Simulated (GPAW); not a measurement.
# NbRu (C2/m) in GPAW: settings compared, part 2 of 2

GPAW 26.7.0. The steps go on from the part before.

### 4 Relaxation of cell and atoms, PBEsol+D3(BJ)

run.py

```python
from ase import Atoms
from ase.calculators.mixing import SumCalculator
from ase.filters import FrechetCellFilter
from ase.io import write
from ase.optimize import BFGS
from dftd3.ase import DFTD3
from gpaw import GPAW, PW, setup_paths

setup_paths.insert(0, '.')

atoms = Atoms(['Ru', 'Nb'],
              cell=[[2.328933252, -1.637125, 0.0],
                    [2.328933252, 1.637125, 0.0],
                    [-0.0144865691, 0.0, 4.2370870204]],
              scaled_positions=[[0.5, 0.5, 0.5],
                                [0.0, 0.0, 0.0]],
              pbc=True)

calc = GPAW(mode=PW(600),
            xc='PBEsol',
            kpts={'size': (7, 7, 4), 'gamma': True},
            occupations={'name': 'fermi-dirac', 'width': 0.05},
            nbands=28,
            convergence={'density': 1e-05, 'forces': 0.0001},
            maxiter=150,
            txt='gpaw.txt')
atoms.calc = SumCalculator([calc, DFTD3(method='pbesol', damping='d3bj')])
opt = BFGS(FrechetCellFilter(atoms), trajectory='relax.traj', logfile='-')
done = opt.run(fmax=0.02, steps=60)
calc.write('gs.gpw')
write('result.traj', atoms)
print('Converged:', done)
print('Cell:', atoms.cell.cellpar().round(4))
print('Volume:', round(atoms.get_volume(), 4))
print(atoms.get_scaled_positions().round(5))
```

Potentials or basis: PAW data sets generated in the run's folder for this functional, pw.

Command:

```
$ gpaw-setup -f PBEsol Nb Ru
$ OMP_NUM_THREADS=1 python run.py
```

gpaw.txt:

```text
__  _  _
 | _ |_)|_||  |
 |__||  | ||/\| - 26.7.0

Input parameters:
  mode=PW(ecut=600.0),
  convergence={'density': 1e-05, 'forces': 0.0001},
  kpts=MonkhorstPack(size=(7, 7, 4), gamma=True),
  maxiter=150,
  nbands=28,
  occupations=Occupations(name='fermi-dirac', width=0.05),
  xc=XC(name='PBEsol')

Diagonalizing LCAO Hamiltonian
Converting LCAO to pw mode

             Ru

       Nb

Atoms  # Å, Bohr magnetons
|   | symbol |        x |        y |        z |    initial magnetic moments |
|---|--------|----------|----------|----------|-----------------------------|
| 0 |     Ru | 2.321690 | 0.000000 | 2.118544 | ( 0.0000,  0.0000,  0.0000) |
| 1 |     Nb | 0.000000 | 0.000000 | 0.000000 | ( 0.0000,  0.0000,  0.0000) |

Unit cell  # Å
| periodic |         x |         y |        z |  lengths |    angles |
|----------|-----------|-----------|----------|----------|-----------|
|      yes |  2.328933 | -1.637125 | 0.000000 | 2.846772 | 90.160259 |
|      yes |  2.328933 |  1.637125 | 0.000000 | 2.846772 | 90.160259 |
|      yes | -0.014487 |  0.000000 | 4.237087 | 4.237112 | 70.210647 |
[... 144 lines left out ...]
SCF iterations
|iter     | |      energy | eigst |  dens |force |
|---------|-|-------------|-------|-------|------|
|iter:   1| |  -23.040706 | +0.14 |       |      |
|iter:   2| |  -22.720877 | -2.54 | -1.02 |      |
|iter:   3| |  -22.036287 | -1.63 | -1.07 |      |
|iter:   4| |  -21.522780 | -2.16 | -1.22 |      |
|iter:   5| |  -21.509851 | -3.68 | -1.90 |      |
|iter:   6| |  -21.508429c| -4.02 | -2.19 |      |
|iter:   7| |  -21.508510c| -5.18 | -2.97 |      |
|iter:   8| |  -21.508458c| -6.67 | -3.44 |      |
|iter:   9| |  -21.508460c| -7.71c| -4.12 |      |
|iter:  10| |  -21.508461c| -8.50c| -4.52 |      |
|iter:  11| |  -21.508461c| -9.10c| -5.26c|      |
|iter:  12| |  -21.508461c| -9.91c| -5.97c| -infc|

Converged in 12 steps
Energy contributions relative to reference atoms: (reference = -227030.650744)

Energy contributions:
  Kinetic:         -10.996072
  Coulomb:           1.765202
  Zero:             -0.267098
  External:          0.000000
  Xc:              -11.996334
  Entropy:          -0.028321
  Spinorbit:         0.000000
  ----------------------------
  Free energy:     -21.522622
  Extrapolated:    -21.508461
[... 48 lines left out ...]
       Nb

Atoms  # Å, Bohr magnetons
|   | symbol |         x |         y |         z |    initial magnetic moments |
|---|--------|-----------|-----------|-----------|-----------------------------|
| 0 |     Ru |  2.289830 | -0.000000 |  2.094318 | ( 0.0000,  0.0000,  0.0000) |
| 1 |     Nb | -0.000000 |  0.000000 | -0.000000 | ( 0.0000,  0.0000,  0.0000) |

Unit cell  # Å
| periodic |         x |         y |        z |  lengths |    angles |
|----------|-----------|-----------|----------|----------|-----------|
|      yes |  2.296645 | -1.618743 | 0.000360 | 2.809788 | 90.145086 |
|      yes |  2.296645 |  1.618743 | 0.000360 | 2.809788 | 90.145086 |
|      yes | -0.013631 |  0.000000 | 4.187916 | 4.187938 | 70.354628 |
[... 144 lines left out ...]
SCF iterations
|iter     | |      energy | eigst |  dens |force |
|---------|-|-------------|-------|-------|------|
|iter:   1| |  -21.682499 | -1.10 |       |      |
|iter:   2| |  -21.631690 | -3.64 | -1.58 |      |
|iter:   3| |  -21.573415 | -3.37 | -1.69 |      |
|iter:   4| |  -21.554482 | -3.27 | -1.98 |      |
|iter:   5| |  -21.556477 | -4.93 | -2.68 |      |
|iter:   6| |  -21.558422c| -4.91 | -2.79 |      |
|iter:   7| |  -21.558444c| -6.50 | -3.66 |      |
|iter:   8| |  -21.558452c| -7.63c| -3.97 |      |
|iter:   9| |  -21.558452c| -7.71c| -4.55 |      |
|iter:  10| |  -21.558453c| -8.14c| -4.86 |      |
|iter:  11| |  -21.558453c| -9.18c| -5.81c|      |
|iter:  12| |  -21.558453c| -9.77c| -6.26c| -infc|

Converged in 12 steps
Energy contributions relative to reference atoms: (reference = -227030.650744)

Energy contributions:
  Kinetic:          -4.943401
  Coulomb:          -3.028969
  Zero:             -0.290512
  External:          0.000000
  Xc:              -13.282220
  Entropy:          -0.026705
  Spinorbit:         0.000000
  ----------------------------
  Free energy:     -21.571806
  Extrapolated:    -21.558453
[... 28 lines left out ...]
No gap
No difference between direct/indirect transitions

Stress tensor  # eV/Ang^3
|         x |        y |         z |
|-----------|----------|-----------|
|  0.035579 | 0.000000 | -0.001358 |
|  0.000000 | 0.008205 |  0.000000 |
| -0.001358 | 0.000000 |  0.004860 |

Forces  # eV/Ang
|       x |       y |       z |
|---------|---------|---------|
| 0.00000 | 0.00000 | 0.00000 |  # Ru   0
| 0.00000 | 0.00000 | 0.00000 |  # Nb   1
[... 224 lines left out ...]
Stress tensor  # eV/Ang^3
|         x |         y |         z |
|-----------|-----------|-----------|
| -0.033664 |  0.000000 | -0.001174 |
|  0.000000 | -0.060272 |  0.000000 |
| -0.001174 |  0.000000 | -0.073775 |

Forces  # eV/Ang
|       x |       y |        z |
|---------|---------|----------|
| 0.00000 | 0.00000 | -0.00000 |  # Ru   0
| 0.00000 | 0.00000 |  0.00000 |  # Nb   1

Interpolating wave functions to new cell

            Ru
[... 217 lines left out ...]
Stress tensor  # eV/Ang^3
|         x |         y |         z |
|-----------|-----------|-----------|
| -0.031970 | -0.000000 | -0.001062 |
| -0.000000 | -0.053376 |  0.000000 |
| -0.001062 |  0.000000 | -0.066730 |

Forces  # eV/Ang
|       x |       y |        z |
|---------|---------|----------|
| 0.00000 | 0.00000 | -0.00000 |  # Ru   0
| 0.00000 | 0.00000 |  0.00000 |  # Nb   1

Interpolating wave functions to new cell

            Ru

       Nb

Atoms  # Å, Bohr magnetons
|   | symbol |         x |         y |         z |    initial magnetic moments |
|---|--------|-----------|-----------|-----------|-----------------------------|
| 0 |     Ru |  2.218112 |  0.000000 |  2.099869 | ( 0.0000,  0.0000,  0.0000) |
| 1 |     Nb | -0.000000 | -0.000000 | -0.000000 | ( 0.0000,  0.0000,  0.0000) |

Unit cell  # Å
| periodic |         x |         y |        z |  lengths |    angles |
|----------|-----------|-----------|----------|----------|-----------|
|      yes |  2.222331 | -1.604175 | 0.002948 | 2.740829 | 90.031828 |
|      yes |  2.222331 |  1.604175 | 0.002948 | 2.740829 | 90.031828 |
|      yes | -0.008437 |  0.000000 | 4.193842 | 4.193850 | 71.646746 |
[... 204 lines left out ...]
Stress tensor  # eV/Ang^3
|         x |         y |         z |
|-----------|-----------|-----------|
| -0.038816 |  0.000000 | -0.000344 |
|  0.000000 | -0.037695 |  0.000000 |
| -0.000344 |  0.000000 | -0.049013 |

Forces  # eV/Ang
|       x |       y |        z |
|---------|---------|----------|
| 0.00000 | 0.00000 |  0.00000 |  # Ru   0
| 0.00000 | 0.00000 | -0.00000 |  # Nb   1

Interpolating wave functions to new cell

            Ru
[... 451 lines left out ...]
Stress tensor  # eV/Ang^3
|         x |         y |         z |
|-----------|-----------|-----------|
| -0.050724 |  0.000000 |  0.000050 |
|  0.000000 | -0.041238 |  0.000000 |
|  0.000050 |  0.000000 | -0.050922 |

Forces  # eV/Ang
|       x |       y |        z |
|---------|---------|----------|
| 0.00000 | 0.00000 |  0.00000 |  # Ru   0
| 0.00000 | 0.00000 | -0.00000 |  # Nb   1

Interpolating wave functions to new cell

            Ru
[... 159 lines left out ...]
SCF iterations
|iter     | |      energy | eigst |  dens |force |
|---------|-|-------------|-------|-------|------|
|iter:   1| |  -21.546727 | -2.34 |       |      |
|iter:   2| |  -21.546438 | -5.24 | -2.66 |      |
|iter:   3| |  -21.546126c| -5.64 | -2.74 |      |
|iter:   4| |  -21.546000c| -5.40 | -2.95 |      |
|iter:   5| |  -21.546004c| -6.47 | -3.38 |      |
|iter:   6| |  -21.546008c| -6.74 | -3.63 |      |
|iter:   7| |  -21.546009c| -7.57c| -4.51 |      |
|iter:   8| |  -21.546009c| -8.05c| -4.94 |      |
|iter:   9| |  -21.546009c| -8.78c| -5.45c|      |
|iter:  10| |  -21.546009c| -9.58c| -6.04c| -infc|

Converged in 10 steps
Energy contributions relative to reference atoms: (reference = -227030.650744)

Energy contributions:
  Kinetic:           2.539765
  Coulomb:          -8.816291
  Zero:             -0.318968
  External:          0.000000
  Xc:              -14.937485
  Entropy:          -0.026060
  Spinorbit:         0.000000
  ----------------------------
  Free energy:     -21.559039
  Extrapolated:    -21.546009
[... 499 lines left out ...]
Stress tensor  # eV/Ang^3
|         x |         y |         z |
|-----------|-----------|-----------|
| -0.056573 |  0.000000 |  0.000232 |
|  0.000000 | -0.052097 |  0.000000 |
|  0.000232 |  0.000000 | -0.053346 |

Forces  # eV/Ang
|        x |       y |        z |
|----------|---------|----------|
|  0.00000 | 0.00000 |  0.00000 |  # Ru   0
| -0.00000 | 0.00000 | -0.00000 |  # Nb   1

Interpolating wave functions to new cell

            Ru
[... 218 lines left out ...]
Stress tensor  # eV/Ang^3
|         x |         y |         z |
|-----------|-----------|-----------|
| -0.050149 |  0.000000 |  0.000100 |
|  0.000000 | -0.050115 |  0.000000 |
|  0.000100 |  0.000000 | -0.049570 |

Forces  # eV/Ang
|       x |       y |        z |
|---------|---------|----------|
| 0.00000 | 0.00000 | -0.00000 |  # Ru   0
| 0.00000 | 0.00000 |  0.00000 |  # Nb   1

Interpolating wave functions to new cell

            Ru
[... 223 lines left out ...]
Forces  # eV/Ang
|       x |       y |       z |
|---------|---------|---------|
| 0.00000 | 0.00000 | 0.00000 |  # Ru   0
| 0.00000 | 0.00000 | 0.00000 |  # Nb   1

# Writing to gs.gpw (mode='')
```

It took 4 min on 1 thread of Arm Neoverse V2, shared host; peak memory 0.39 GiB.

What came out:

```
Free energy                            : -22.9850 eV
Relaxed volume                         : 14.87 Å³/atom
Relaxed cell                           : a = 2.720 Å, b = 2.720 Å, c = 4.254 Å, α = 89.99°, β = 89.99°, γ = 70.91°
Space group after relaxing (to 0.05 Å) : Cmmm (No. 65)
Energy gained by relaxing              : 78.2 meV/atom
Ionic steps                            : 12
Pressure after relaxing                : 0.0 GPa
Band gap on the k mesh                 : none (metal or under the smearing width)
Dispersion energy per atom             : -0.711 eV
```

The path:
```tsv
step	energy change (eV)	largest force (eV/Å)	pressure (GPa)	volume (Å³)
1	0.0000	0.0000	-17.09	32.31
2	-0.0997	0.0000	-9.63	31.14
3	-0.1418	0.0000	1.26	29.75
4	-0.1444	0.0000	0.47	29.83
5	-0.1516	0.0000	-0.91	29.90
6	-0.1525	0.0000	-0.46	29.82
7	-0.1529	0.0000	-0.05	29.77
8	-0.1535	0.0000	0.41	29.70
9	-0.1547	0.0000	0.97	29.62
10	-0.1556	0.0000	0.90	29.63
11	-0.1564	0.0000	0.29	29.71
12	-0.1564	0.0000	0.02	29.74
```

Final structure:
```xyz
2
Lattice="2.2153 -1.5777 0.0038 2.2153 1.5777 0.0038 -0.0068 0.0000 4.2545" Properties=species:S:1:pos:R:3 pbc="T T T"
Ru    2.2119    0.0000    2.1310
Nb    0.0000    0.0000    0.0000
```

Caveat: the k mesh is coarse (spacing up to 0.37 Å⁻¹), so the values aren't converged; the real-space grid changes only in steps as the cell moves; pairwise dispersion overbinds metals, which lowers pressure and volume.

### 5 Relaxation of cell and atoms, PBEsol+D3(BJ)+ATM

run.py, as its differences from that of step 4:

```diff
@@ -26,3 +26,3 @@
             txt='gpaw.txt')
-atoms.calc = SumCalculator([calc, DFTD3(method='pbesol', damping='d3bj')])
+atoms.calc = SumCalculator([calc, DFTD3(damping='d3bj', params_tweaks=dict(method='pbesol', atm=True))])
 opt = BFGS(FrechetCellFilter(atoms), trajectory='relax.traj', logfile='-')
```

Command:

```
$ gpaw-setup -f PBEsol Nb Ru
$ OMP_NUM_THREADS=1 python run.py
```

Wall time 3.8 min (1 thread of Arm Neoverse V2, shared host); peak memory 0.39 GiB.

It converged, with:

| Property | Result |
| --- | --- |
| Free energy | -22.8210 eV |
| Relaxed volume | 14.97 Å³/atom |
| Relaxed cell | a = 2.727 Å, b = 2.727 Å, c = 4.260 Å, α = 89.99°, β = 89.99°, γ = 70.85° |
| Space group after relaxing (to 0.05 Å) | Cmmm (No. 65) |
| Energy gained by relaxing | 66.2 meV/atom |
| Ionic steps | 11 |
| Pressure after relaxing | 0.1 GPa |
| Band gap on the k mesh | none (metal or under the smearing width) |
| Dispersion energy per atom | -0.625 eV |

The path:
```tsv
step	energy change (eV)	largest force (eV/Å)	pressure (GPa)	volume (Å³)
1	0.0000	0.0000	-15.70	32.31
2	-0.0840	0.0000	-8.76	31.23
3	-0.1194	0.0000	1.09	29.97
4	-0.1216	0.0000	0.47	30.02
5	-0.1283	0.0000	-0.64	30.07
6	-0.1288	0.0000	-0.27	30.00
7	-0.1290	0.0000	0.00	29.96
8	-0.1298	0.0000	0.49	29.89
9	-0.1309	0.0000	0.90	29.83
10	-0.1318	0.0000	0.72	29.85
11	-0.1325	0.0000	0.10	29.93
```

Final structure:
```
Ru Nb
1.0
     2.22242   -1.58085    0.00387
     2.22242    1.58085    0.00387
    -0.00671    0.00000    4.25992
Ru Nb
1 1
Cartesian
  2.2191 0.0000 2.1338
  0.0000 0.0000 0.0000
```

Levels at points of the mesh, in eV from the Fermi level:
| k point | band 10 | band 11 | band 12 | band 13 | band 14 | band 15 | band 16 | band 17 | band 18 | band 19 |
| --- | --- | --- | --- | --- | --- | --- | --- | --- | --- | --- |
| (0.00, 0.00, 0.00) | -5.53 | -3.91 | -2.28 | -1.63 | -1.01 | -0.10 | 0.53 | 2.35 | 3.09 | 3.52 |
| (0.00, 0.00, 0.50) | -4.82 | -3.44 | -2.11 | -1.77 | -0.79 | -0.62 | -0.58 | -0.21 | 2.33 | 2.48 |

Caveat: the k mesh is coarse (spacing up to 0.37 Å⁻¹), so the values aren't converged; the real-space grid changes only in steps as the cell moves; pairwise dispersion overbinds metals, which lowers pressure and volume.

### 6 Relaxation of cell and atoms, PBEsol+D4

run.py, as its differences from that of step 5:

```diff
@@ -5,3 +5,3 @@
 from ase.optimize import BFGS
-from dftd3.ase import DFTD3
+from dftd4.ase import DFTD4
 from gpaw import GPAW, PW, setup_paths
@@ -26,3 +26,3 @@
             txt='gpaw.txt')
-atoms.calc = SumCalculator([calc, DFTD3(damping='d3bj', params_tweaks=dict(method='pbesol', atm=True))])
+atoms.calc = SumCalculator([calc, DFTD4(method='pbesol')])
 opt = BFGS(FrechetCellFilter(atoms), trajectory='relax.traj', logfile='-')
```

Potentials or basis: PAW data sets generated in the run's folder for this functional, pw.

Command:

```
$ gpaw-setup -f PBEsol Nb Ru
$ OMP_NUM_THREADS=1 python run.py
```

Wall time 3.8 min (1 thread of Arm Neoverse V2, shared host); peak memory 0.4 GiB.

Results (log left out):

- Free energy: -22.0855 eV
- Relaxed volume: 15.17 Å³/atom
- Relaxed cell: a = 2.744 Å, b = 2.744 Å, c = 4.267 Å, α = 89.99°, β = 89.99°, γ = 70.79°
- Space group after relaxing (to 0.05 Å): Cmmm (No. 65)
- Energy gained by relaxing: 45.1 meV/atom
- Ionic steps: 11
- Pressure after relaxing: 0.0 GPa
- Band gap on the k mesh: none (metal or under the smearing width)
- Dispersion energy per atom: -0.251 eV

Stress tensor (GPa, compression positive):
```
-0.05  0.00 -0.02
 0.00  0.02  0.00
-0.02  0.00  0.04
```

The path:
```
step  energy change (eV)  largest force (eV/Å)  pressure (GPa)  volume (Å³)
   1              0.0000                0.0000          -12.75        32.31
   2             -0.0557                0.0000           -7.07        31.43
   3             -0.0801                0.0000            0.82        30.38
   4             -0.0817                0.0000            0.48        30.41
   5             -0.0868                0.0000           -0.16        30.41
   6             -0.0870                0.0000           -0.06        30.38
   7             -0.0871                0.0000           -0.01        30.37
   8             -0.0879                0.0000            0.16        30.32
   9             -0.0889                0.0000            0.25        30.29
  10             -0.0897                0.0000            0.18        30.31
  11             -0.0902                0.0000            0.00        30.34
```

Final structure:
```xyz
2
Lattice="2.2370 -1.5895 0.0040 2.2370 1.5895 0.0040 -0.0066 0.0000 4.2671" Properties=species:S:1:pos:R:3 pbc="T T T"
Ru    2.2337    0.0000    2.1375
Nb    0.0000    0.0000    0.0000
```

Levels at points of the mesh, in eV from the Fermi level:
```
           k point  band 10  band 11  band 12  band 13  band 14  band 15  band 16  band 17  band 18  band 19
(0.00, 0.00, 0.00)    -5.45    -3.83    -2.28    -1.60    -0.96    -0.11     0.54     2.34     3.04     3.45
(0.00, 0.00, 0.50)    -4.80    -3.36    -2.08    -1.72    -0.80    -0.59    -0.57    -0.22     2.27     2.42
```

Caveat: the k mesh is coarse (spacing up to 0.37 Å⁻¹), so the values aren't converged; the real-space grid changes only in steps as the cell moves; pairwise dispersion overbinds metals, which lowers pressure and volume.

### 7 Overview

```tsv
level	gap on the mesh (eV)	pressure (GPa)	relaxed volume (Å³/atom)
PBEsol	none	0.0	15.33
PBEsol+D3	none	0.0	14.91
PBEsol+D3(BJ)	none	0.0	14.87
PBEsol+D3(BJ)+ATM	none	0.1	14.97
PBEsol+D4	none	0.0	15.17
```

Alike in all rows: task relaxation of cell and atoms; potentials or basis PAW data sets generated in the run's folder for this functional, pw; no spin polarisation; cell relaxed; k mesh 7 × 7 × 4; cutoff (eV) 600; smearing fermi-dirac 0.05 eV; the mesh is coarse, so values aren't converged.

Caveats: all runs use coarse meshes; the real-space grid changes only in steps as the cell moves; pairwise dispersion overbinds metals, which lowers pressure and volume (some runs).

Total energies depend on the potentials used, so only differences within one code and one set of settings carry meaning.
